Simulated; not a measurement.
Crystal: TlBi2.

```
Bi Tl
1.0
     5.70866    0.00000    0.00000
    -2.85433    4.94385    0.00000
     0.00000    0.00000    3.39376
Bi Tl
2 1
Cartesian
  0.0000 3.2959 1.6969
  2.8543 1.6479 1.6969
  0.0000 0.0000 0.0000
```

The cell is a database's computed one.

| Item | Value |
| --- | --- |
| Program | unnamed code |
| Task | relaxation of cell and atoms |
| Functional | PBEsol |
| Dispersion | D4 |
| Potentials or basis | built-in PAW |
| Cutoff | 420 eV (not typed: the program's choice for these potentials) |
| k mesh | 6 × 6 × 8 |
| Occupations | fermi-dirac, width 0.05 eV |
| Spin | no spin polarisation |

At the start: volume 31.93 Å³/atom.

**Question.** How do energy, volume and symmetry change on relaxing?

**Answer.** It ends after 5 steps and the volume is 29.64 Å³/atom (-7.2 %); space group P6/mmm (No. 191, to 0.05 Å).

Step by step:
| step | energy change (eV) | largest force (eV/Å) | volume (Å³) |
| --- | --- | --- | --- |
| 1 | 0.0000 | 0.0000 | 95.78 |
| 2 | -0.0736 | 0.0000 | 87.82 |
| 3 | -0.0760 | 0.0000 | 89.07 |
| 4 | -0.0761 | 0.0000 | 88.91 |
| 5 | -0.0748 | 0.0000 | 88.91 |

Final structure:
```cif
data_structure
_symmetry_space_group_name_H-M 'P 1'
_symmetry_Int_Tables_number 1
_cell_length_a 5.5647
_cell_length_b 5.5647
_cell_length_c 3.3155
_cell_angle_alpha 90.000
_cell_angle_beta 90.000
_cell_angle_gamma 120.000
_cell_volume 88.91
loop_
_atom_site_label
_atom_site_type_symbol
_atom_site_fract_x
_atom_site_fract_y
_atom_site_fract_z
_atom_site_occupancy
Bi1 Bi 0.33333 0.66667 0.50000 1
Bi2 Bi 0.66667 0.33333 0.50000 1
Tl1 Tl 0.00000 0.00000 0.00000 1
```

Caveat: the plane-wave basis is chosen anew once the cell has moved, so the energies of steps on either side of that aren't comparable; the PAW data sets come from PBE, with cores solved anew for the run's functional, which leaves a small shift of forces and pressure.

The PBEsol+D4 cell relaxation behind this (3 atoms in its input) needed 9.4 s (wall time) on 2 threads of Intel Xeon Platinum 8259CL (Skylake/Cascade Lake), with a peak memory of 0.47 GiB. Command: `dft run input.yaml --threads 2 --pin off --max-ram 5632MiB --backend cpu --events-out ev --progress --plain --runs-dir out`. The host was shared with other jobs. The program was a development build.
